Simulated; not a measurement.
# BaSi$_{2}$ under pressure: fit and missing row

BaSi$_{2}$, P-3m1, a = 4.035 Å, c = 5.203 Å. The structure is a COD entry; whether it is the stable form wasn't checked. The program: PBEsol, PAW, 420 eV, Γ-centred 12×12×8 mesh on 3 atoms, Gaussian smearing 0.10 eV; no spin polarisation. Cell and atoms are relaxed at each pressure, and no other structure is tried, so the rows at high pressure may lie past a change of phase.

```
V (Å³/atom) P (GPa)
          ?    59.99
     18.387    30.02
     20.438    15.00
     21.868     8.00
     23.267     3.05
     24.452    -0.01
     25.999    -3.00
```

Question: Take V0 = 24.452 Å³/atom, count pressures from its P0 = -0.01 GPa, fit the third-order Birch–Murnaghan form to the other rows, and predict the missing volume.

Answer: With the Eulerian strain f = ½[(V0/V)^(2/3) − 1] and y = (P − P0)/[3f(1 + 2f)^(5/2)], the form is the line y = B0 + 1.5 B0 (B0′ − 4) f. Rows (f, y): 0.10465, 59.5; 0.06349, 58.4; 0.03865, 57.3; 0.01684, 55.8; -0.02004, 55.1. Means f = 0.04072, y = 57.220; Σ(Δf)² = 0.008872, ΣΔfΔy = 0.3352; the slope is their ratio. y = 55.68 + 37.78 f GPa, so B0 = 55.7 GPa and B0′ = 4 + 2 × (37.78)/(3 × 55.68) = 4.45. P = 59.99 GPa is met at f = 0.16109 (y = 61.77), so V = V0 (1 + 2f)^(−3/2) = 16.084 Å³/atom. The run gave 15.713 Å³/atom, so the fit is 0.371 Å³/atom too high, 3.6 % of the span of the series, against an rms of 0.010 Å³/atom on the fitted rows. The row lies outside the fitted range. A fourth-order term fitted to the same rows gives P = 66.76 GPa at this row's volume (the line 66.80, the run 59.99), no gain. The records add, with no proof that it causes the miss: its space group is P6/mmm, the others' P-3m1.

The mesh isn't the same in all rows (12×12×8, 12×12×10, 15×15×10).

Cost: 7 of the runs behind this (inputs of 3 atoms) took 29 to 65 s of wall time each (median 38 s), on one thread of Intel Xeon Platinum 8259CL (Skylake/Cascade Lake), where recorded. For example: PBEsol cell relaxation, 54 s. Some hosts were shared, so the times are rough. The program was a development build.
